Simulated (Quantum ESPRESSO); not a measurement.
The system is NaTiO2.

```
CELL_PARAMETERS angstrom
1.50659 0.86983 5.39905
-1.50659 0.86983 5.39905
0.00000 -1.73966 5.39905
ATOMIC_POSITIONS crystal
Ti 0.50000 0.50000 0.50000
Na 0.00000 0.00000 0.00000
O 0.23620 0.23620 0.23620
O 0.76380 0.76380 0.76380
```

The cell comes from a database or a generator and needn't be the stable form of this composition.

Base run:

```yaml
Program: Quantum ESPRESSO 7.5
Functional: PBEsol
Potentials_or_basis: GBRV 1.5 PBEsol
Cutoff: 612 eV
Density_cutoff: 4898 eV
k_mesh: 8 × 8 × 8
Occupations: fermi-dirac, width 0.05 eV
Spin: no spin polarisation
Hubbard_terms: Ti d U = 2 eV
```

Its results: band gap on the k mesh none (metal or under the smearing width); pressure -2.0 GPa; largest force 0.006 eV/Å.

Problem. The run is repeated on the same cell with these changes: hubbard terms from Ti d U = 2 eV to none. What comes out?

Solution. Band gap on the k mesh none (metal or under the smearing width); pressure -3.4 GPa; largest force 0.044 eV/Å.

Caveats: an odd number of electrons without spin polarisation forces a metal; a magnetic or distorted state may lie lower; U without spin polarisation on a metal has little footing (some runs); semilocal functionals often make such compounds metallic where correlation or magnetic order opens a gap, which also shifts bond lengths (some runs).

Not every run made on this cell is shown here.

Timing: of two timed runs behind this (inputs of 4 atoms), the shorter needed 2.2 min of wall time and the longer 2.7 min, on 2 MPI ranks of Arm Neoverse V2. The hosts were shared with other jobs.
